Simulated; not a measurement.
## LiF: what changed settings do

All trials start from this input:

```yaml
crystal:
  lattice:
    - [0.0, 2.0417135738, 2.0417135738]
    - [2.0417135738, 0.0, 2.0417135738]
    - [2.0417135738, 2.0417135738, 0.0]
  atoms:
    - { symbol: Li, position: [0.0, 0.0, 0.0] }
    - { symbol: F, position: [0.5, 0.5, 0.5] }
basis:
  ecutwfc: 420
kpoints:
  mp_grid: { grid: [10, 10, 10] }
hamiltonian:
  xc: pbe
scf:
  occupations: { method: gaussian, width: 0.1 }
output:
  forces: true
  stress: true
  eigenvalues: true
```

Command:

```bash
dft run input.yaml --threads 1 --pin off --max-ram 1331MiB --backend cpu --events-out ev --progress --plain --runs-dir out
```

The run converges in 7 SCF iterations on 47 irreducible k-points: pressure -0.75 GPa, gap on the sampled k-points 8.73 eV.

These settings were drawn at random to show what each does; none of the numbers is a converged property of the crystal. Each trial's input is given as a difference from the reference's; energies are extrapolated to zero smearing where there is one, and pressure is positive in compression. Charged cells sit in a uniform background, and their pressures hang on that convention.

Question: Trial 1:

```diff
 basis:
-  ecutwfc: 420
+  ecutwfc: -300
 kpoints:
-  mp_grid: { grid: [10, 10, 10] }
+  mp_grid: { grid: [4, 4, 4], shift: [0, 0, 0.5] }
 hamiltonian:
-  xc: pbe
+  xc: pbesol
 scf:
-  occupations: { method: gaussian, width: 0.1 }
+  occupations: { method: tetrahedron_uncorrected }
+  n_extra_bands: -2
+  max_iter: 80
+  convergence: { dr2_threshold: "1e-11 eV" }
+magnetization:
+  spin_polarized: true
```

What does the program give?

Answer: The program refuses the input:

```text
Error: YAML parse error: error: line 17 column 18: invalid u64
```

Next try, with these keys changed back:

```diff
 scf:
-  n_extra_bands: -2
```

The program refuses the input:

```text
Error: invalid value for `basis.ecutwfc`: must be finite and > 0; got -300 eV
```

Next try, with these keys changed back:

```diff
 basis:
-  ecutwfc: -300
+  ecutwfc: 420
```

The run converges in 8 SCF iterations on 10 irreducible k-points: pressure -3.60 GPa, gap on the sampled k-points 9.04 eV, cell moment 0.00 μB. It warns that the printed bands weren't solved further after the SCF; that no starting moments were given; that the mesh lowers the symmetry.

Question: Trial 2:

```diff
 crystal:
+  symmetry: { detect: false }
 hamiltonian:
-  xc: pbe
+  xc: pw92
 scf:
+  max_iter: 100
```

What does the program give?

Answer: The run converges in 6 SCF iterations on 504 irreducible k-points: pressure -8.62 GPa, gap on the sampled k-points 8.49 eV.

Question: Trial 3:

```diff
 kpoints:
-  mp_grid: { grid: [10, 10, 10] }
+  mp_grid: { kspacing: 0.9 }
 scf:
-  occupations: { method: gaussian, width: 0.1 }
+  occupations: { method: gaussian, width: 0.28 }
+  n_extra_bands: 8
```

What does the program give?

Answer: The run converges in 8 SCF iterations on 4 irreducible k-points: energy 8.92 meV per atom above the reference, pressure -0.40 GPa, gap on the sampled k-points 8.72 eV.

Question: Trial 4 (strained):

```diff
 crystal:
   lattice:
-    - [0.0, 2.0417135738, 2.0417135738]
-    - [2.0417135738, 0.0, 2.0417135738]
-    - [2.0417135738, 2.0417135738, 0.0]
+    - [-0.0249614401, 1.9891043814, 1.8219980385]
+    - [2.1417734147, -0.0127687283, 1.8098053268]
+    - [2.1475012013, 1.9826394562, -0.0184965149]
 kpoints:
-  mp_grid: { grid: [10, 10, 10] }
+  mp_grid: { grid: [2, 2, 2] }
 scf:
+  n_extra_bands: 1
+  convergence: { dr2_threshold: "1e-2 eV" }
```

How does this run end?

Answer: The run converges in 6 SCF iterations on 8 irreducible k-points: energy 222 meV per atom above the reference, pressure 14.81 GPa, gap on the sampled k-points 9.07 eV. It warns that the SCF threshold is loose for the forces; that the SCF threshold is loose for the stress.

Question: Trial 5:

```diff
 kpoints:
-  mp_grid: { grid: [10, 10, 10] }
+  mp_grid: { grid: [6, 6, 6] }
+  band_path: { path: [VBM, CBM], npoints: 5 }
 scf:
-  occupations: { method: gaussian, width: 0.1 }
+  occupations: { method: fixed }
```

How does this run end?

Answer: The run converges in 7 SCF iterations on 16 irreducible k-points: energy 0.02 meV per atom below the reference, pressure -0.75 GPa, gap on the sampled k-points 8.73 eV.

Question: Trial 6 (atoms moved):

```diff
 crystal:
   atoms:
-    - { symbol: Li, position: [0.0, 0.0, 0.0] }
-    - { symbol: F, position: [0.5, 0.5, 0.5] }
+    - { symbol: Li, position: [-0.0151709794, 0.0097407225, 0.0034411176] }
+    - { symbol: F, position: [0.48896275, 0.5008366804, 0.5173962294] }
```

What happens?

Answer: The run converges in 7 SCF iterations on 504 irreducible k-points: energy 0.48 meV per atom above the reference, pressure -0.69 GPa, largest force 0.049 eV/Å, gap on the sampled k-points 8.73 eV.

Question: Trial 7 (one atom moved):

```diff
 crystal:
   atoms:
-    - { symbol: Li, position: [0.0, 0.0, 0.0] }
+    - { symbol: Li, position: [0.1224461664, -0.1224461664, 0.1224461664] }
```

How does this run end?

Answer: The run converges in 6 SCF iterations on 102 irreducible k-points: energy 208 meV per atom above the reference, pressure 12.66 GPa, largest force 2.895 eV/Å, gap on the sampled k-points 8.44 eV.

Question: Trial 8:

```diff
 crystal:
+  symmetry: { detect: true }
+total_charge: -1
 basis:
+  ecutrho_ratio: 10
 kpoints:
-  mp_grid: { grid: [10, 10, 10] }
+  mp_grid: { kspacing: 1.2 }
 scf:
-  occupations: { method: gaussian, width: 0.1 }
+  occupations: { method: fermi_dirac, width: "0.02 Ry" }
+  max_iter: 30
+  convergence: { dr2_threshold: "1e-9 eV" }
```

How does this run end?

Answer: The run converges in 8 SCF iterations on 4 irreducible k-points: pressure 2.82 GPa (with the neutralising background of the charged cell), no gap. It warns that the SCF threshold is loose for the stress.

Time and hardware: 9 of the runs behind this (inputs of 2 atoms) took 0.93 to 15 s of wall time each (median 1.6 s), on one thread (processor not recorded). Among them: PBEsol single point, 1 s; PBE single point (7 runs), 0.93 to 15 s each. The times give a sense of scale, and aren't a controlled comparison. The program was a development build.
